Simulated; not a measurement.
# MgCd, a database entry at a rescaled volume

```
Cd Mg
1.0
     5.03558    0.00000    0.00000
     0.00000    3.24675    0.00000
     0.00000    0.00000    5.30914
Cd Mg
2 2
Direct
  0.25000 0.00000 0.17700
  0.75000 0.00000 0.82300
  0.25000 0.50000 0.68200
  0.75000 0.50000 0.31800
```

Single point with PBE, no spin polarisation. Cutoff 420 eV, PAW datasets, 7×10×7 Γ-centred k mesh, fermi-dirac filling (width 0.1 eV).

- Formation energy: -0.10 eV an atom against the elements' usual phases (free molecules for gases, crystals otherwise, with no correction for O₂ or N₂), so it is bound against them; other compounds may still compete. Relaxing would lower it.
- Electronic structure: It is a metal, with about 1 states/eV a cell as the mean within 0.25 eV of the Fermi level.
- Stress: The pressure is 0.0 GPa (compression positive), so with the atoms held at these fractions the cell is close to zero pressure.
- Forces: The largest is on Cd1 (and as large on other atoms): 0.07 eV/Å, components (0.00, 0.00, 0.07). It makes 76° with the line to a nearest neighbour, Mg4 at 3.09 Å.
- Contacts: Cd–Mg at 3.09 Å: least valence density 0.11 e/Å³ and ELF 0.17 there. Cd–Cd at 3.14 Å: least valence density 0.16 e/Å³ and ELF 0.25 there. Mg–Mg at 3.17 Å: least valence density 0.09 e/Å³ and ELF 0.44 there. Both are smooth PAW fields, read partly inside the augmentation spheres.

Origin: a database entry at a rescaled volume.

The run behind this (4 atoms in its input) took 24 s of wall time on one thread (processor not recorded). The program was a development build.
